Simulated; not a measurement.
GdPd3:

```
CELL_PARAMETERS angstrom
4.08000 0.00000 0.00000
0.00000 4.08000 0.00000
0.00000 0.00000 4.08000
ATOMIC_POSITIONS crystal
Gd 0.00000 0.00000 0.00000
Pd 0.50000 0.50000 0.00000
Pd 0.50000 0.00000 0.50000
Pd 0.00000 0.50000 0.50000
```

Base run:

```yaml
Program: an electronic-structure code
Functional: PBEsol
Potentials_or_basis: built-in PAW
Cutoff: "420 eV (not typed: the program's choice for these potentials)"
k_mesh: 6 × 6 × 6
Occupations: fermi-dirac, width 0.05 eV
Spin: collinear spin, ferromagnetic start
Starting_moments: "[10.5, 0.0, 0.0, 0.0] μB"
Fixed_moment: 10.5 μB
```

Its results: pressure 9.0 GPa; site moments Gd +7.26; Pd +0.78 μB.

Problem. After a change of settings the same cell gave: pressure -0.7 GPa; site moments Gd +6.92; Pd -0.01 μB. Which change was it?
A. fixed moment from 10.5 μB to 8.8 μB; moments at the start from [10.5, 0.0, 0.0, 0.0] to [8.8, 0.0, 0.0, 0.0]
B. fixed moment from 10.5 μB to 5.2 μB; moments at the start from [10.5, 0.0, 0.0, 0.0] to [5.2, 0.0, 0.0, 0.0]
C. fixed moment from 10.5 μB to 7 μB; moments at the start from [10.5, 0.0, 0.0, 0.0] to [7.0, 0.0, 0.0, 0.0]
D. fixed moment from 10.5 μB to 3.5 μB; moments at the start from [10.5, 0.0, 0.0, 0.0] to [3.5, 0.0, 0.0, 0.0]

Solution. C.

Caveats: the total moment is fixed, so each spin has its own Fermi level; the PAW data sets come from PBE, with cores solved anew for the run's functional, which leaves a small shift of forces and pressure; the thresholds are loose for stress.

Time and hardware: 7 timed runs behind this (PBEsol single point; inputs of 4 atoms) needed 4.2 to 24 s of wall time each (median 7.3 s), on 2 threads of Intel Xeon Platinum 8488C (Sapphire Rapids). Launch command: `dft run input.yaml --threads 2 --pin off --max-ram 5632MiB --backend cpu --events-out ev --progress --plain --runs-dir out`. The hosts were shared, so the times are rough. The program was a development build.
